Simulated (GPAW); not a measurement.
Input of a GPAW 26.7.0 run:

Contents of run.py:

```python
from ase.calculators.mixing import SumCalculator
from ase.eos import EquationOfState
from ase.io import Trajectory, read
from ase.units import GPa
from dftd4.ase import DFTD4
from gpaw import GPAW, PW, setup_paths

setup_paths.insert(0, '.')

atoms = read('SiOs.xyz')

traj = Trajectory('eos.traj', 'w')
volumes, energies = [], []
for x in [0.94, 0.96, 0.98, 1.0, 1.02, 1.04, 1.06]:
    a = atoms.copy()
    a.set_cell(atoms.cell * x**(1 / 3), scale_atoms=True)
    calc = GPAW(mode=PW(600),
                xc='PBEsol',
                kpts={'size': (9, 9, 9), 'gamma': True},
                occupations={'name': 'methfessel-paxton', 'order': 0, 'width': 0.05},
                nbands=19,
                convergence={'density': 1e-05, 'energy': 1e-05},
                maxiter=150,
                txt=f'eos-{x:.2f}.txt')
    a.calc = SumCalculator([calc, DFTD4(method='pbesol')])
    energies.append(a.get_potential_energy())
    volumes.append(a.get_volume())
    p = -a.get_stress()[:3].mean() / GPa
    calc.write(f'eos-{x:.2f}.gpw')
    traj.write(a)
    print(f'{x:.2f} {volumes[-1]:10.4f} A^3 {energies[-1]:14.6f} eV {p:9.3f} GPa', flush=True)

v0, e0, B = EquationOfState(volumes, energies, eos='birchmurnaghan').fit()
print(f'V0 = {v0:.4f} A^3, E0 = {e0:.6f} eV, B0 = {B / GPa:.2f} GPa')
```

Contents of SiOs.xyz:

```xyz
2
Lattice="2.9377890000 0.0000000000 0.0000000000 0.0000000000 2.9377890000 0.0000000000 0.0000000000 0.0000000000 2.9377890000" Properties=species:S:1:pos:R:3 pbc="T T T"
Os     0.0000000000      0.0000000000      0.0000000000
Si     1.4688945000      1.4688945000      1.4688945000
```

Potentials or basis: PAW data sets generated in the run's folder for this functional, pw.

Command:

```sh
$ gpaw-setup -f PBEsol Os Si
$ OMP_NUM_THREADS=1 python run.py
```

(1) What does it give for the pressure derivative of the bulk modulus?

(2) Predict the equilibrium volume.

(3) Predict the bulk modulus.

Results:

(1) 4.8.

(2) 12.48 Å³/atom.

(3) 327 GPa.

Run time: the PBEsol+D4 equation of state behind this (2 atoms in its input) took 94 s of wall time on one thread of Arm Neoverse V1. The host was shared, so the time is rough.
